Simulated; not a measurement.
Mechanical response of InTe (Fm-3m)

```
In Te
1.0
     0.00000    3.08173    3.08173
     3.08173    0.00000    3.08173
     3.08173    3.08173    0.00000
In Te
1 1
Cartesian
  0.0000 0.0000 0.0000
  3.0817 3.0817 3.0817
```

The conventional cell has a = 6.163 Å, b = 6.163 Å, c = 6.163 Å, α = 90.00°, β = 90.00°, γ = 90.00°. Around In (atom 1) lie 6 Te at 3.08 Å. Te (atom 2) has 6 In at 3.08 Å as nearest neighbours.

Unless marked otherwise, the numbers come from PBEsol, all-electron LAPW, scalar-relativistic. k mesh 14×14×14, Fermi-Dirac smearing of 0.100 eV, basis error target 1 meV/atom. The cell was relaxed by PAW under this functional.

The cell is cubic and carries a residual pressure of -0.01 GPa at this level. Each strain component that symmetry leaves independent is applied at ±0.005, the ions relax wherever a strain frees them, and the stress (tension positive, GPa) is read. Shears are engineering strains, γ = 2ε.

```
strain    size      σxx      σyy      σzz      σyz     σxz     σxy
    xx  -0.005  -0.4180  -0.1476  -0.1476   0.0000  0.0000  0.0000
    xx  +0.005   0.3959   0.1622   0.1622   0.0000  0.0000  0.0000
    yz  -0.005   0.0089   0.0076   0.0076  -0.0524  0.0000  0.0000
    yz  +0.005   0.0089   0.0076   0.0076   0.0524  0.0000  0.0000
```

A central difference gives one constant, for example C11 ≈ (0.3959 − (-0.4180))/(0.01) = 81.4 GPa; the program then imposes the crystal's symmetry on the whole matrix.

Problem. What are the independent elastic constants?

Solution. C11 = 81.4, C12 = 31.0, C44 = 10.5 GPa.

Problem. Do they meet the Born conditions?

Solution. C11 − C12 = 50.4, C11 + 2C12 = 143.4 and C44 = 10.5 GPa must all be positive, so the crystal is elastically stable; that says nothing yet of its phonons.

Problem. What moduli does a random aggregate of grains have?

Solution. B = (C11 + 2C12)/3 = 47.8 GPa. G_V = (C11 − C12 + 3C44)/5 = 16.4 and G_R = 5(C11 − C12)C44/(4C44 + 3(C11 − C12)) = 13.7, so G_H = 15.0 GPa. Then E = 9BG/(3B + G) = 40.8 GPa, ν = (3B − 2G)/(6B + 2G) = 0.358 and B/G = 3.18, on the ductile side of Pugh's 1.75 (a rule of thumb).

Problem. With the density of 6.877 g/cm³, how fast does sound travel, and what Debye temperature follows?

Solution. 

```
direction  slow (m/s)  middle (m/s)  fast (m/s)
    [100]        1235          1235        3440
    [110]        1235          1914        3114
    [111]        1718          1718        2997
```

The mean of v⁻³ over directions and branches gives v_m = 1637 m/s and θ_D = (ħ/k_B) v_m (6π²n)^(1/3) = 158 K, n being atoms per volume. Young's modulus spans 29 to 64 GPa over directions, and the universal anisotropy index is 0.98.

Problem. How far do the constants move if PAW replaces LAPW in the same cell?

Solution. 

```tsv
constant	LAPW (GPa)	PAW (GPa)	difference
C11	81.4	81.4	0.0
C12	31.0	30.9	-0.1
C44	10.5	10.5	0.0
```

Problem. What happens at 2 GPa (cell relaxed there)?

Solution. The volume falls to 0.9623 of its value, and C11 = 103.3, C12 = 34.5, C44 = 9.7 GPa (slopes of the stress), in this structure whether or not another phase takes over.

Known limits: responses of metals move with mesh and smearing; the frozen-core PAW files of the compared runs were fitted under PBE, their cores solved anew for this functional.

Time and hardware: 3 timed runs behind this (PBEsol elastic-constant; inputs of 2 atoms) needed 49 s to 4.7 min of wall time each, on one thread of Intel Xeon Platinum 8488C (Sapphire Rapids). Launch command: `dft run input.yaml --threads 1 --pin off --max-ram 2560MiB --backend cpu --events-out ev --progress --plain --runs-dir out`. The hosts were shared, and the program was a development build.
